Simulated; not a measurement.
# ¹⁷O fingerprints of the forms of WO₃

Level of theory: DFT, PBE, plane waves and PAW, scalar-relativistic, 420 eV cutoff. Q(¹⁷O) = -25.58 mb, I = 5/2. The cells come from the Materials Project (computed, not necessarily observed phases), with the atoms as given. Calculated pressures reach 4 GPa in size in them. Spin–orbit coupling is left out, which moves gradients at and beside heavy atoms (W) by some per cent and at some sites by far more.

**Question.** Rank the structures by their largest ¹⁷O |C_Q|, smallest first.
A. Pbcm, 16 atoms in the cell run; O sites: (1) 2 W at 1.80–2.06 Å, angle 179°. (2) 2 W at 1.77–2.13 Å, angle 173°. (3) 2 W at 1.90 Å, angle 180°.
B. P2_1/c, 16 atoms in the cell run; O sites: (1) 2 W at 1.83–1.99 Å, angle 154°. (2) 2 W at 1.77–2.15 Å, angle 159°. (3) 2 W at 1.83–2.00 Å, angle 161°.
C. Pnma, 16 atoms in the cell run; O sites: (1) 2 W at 1.91 Å, angle 158°. (2) 2 W at 1.90 Å, angle 157°.

**Answer.** C (1.74 MHz), B (2.66 MHz), A (3.37 MHz).

Time and hardware: 3 timed runs behind this (inputs of 16 atoms) took 20 to 29 s of wall time each, on one thread of Arm Neoverse V1 or Intel Xeon Platinum 8488C (Sapphire Rapids). The hosts were shared, and the program was a development build.
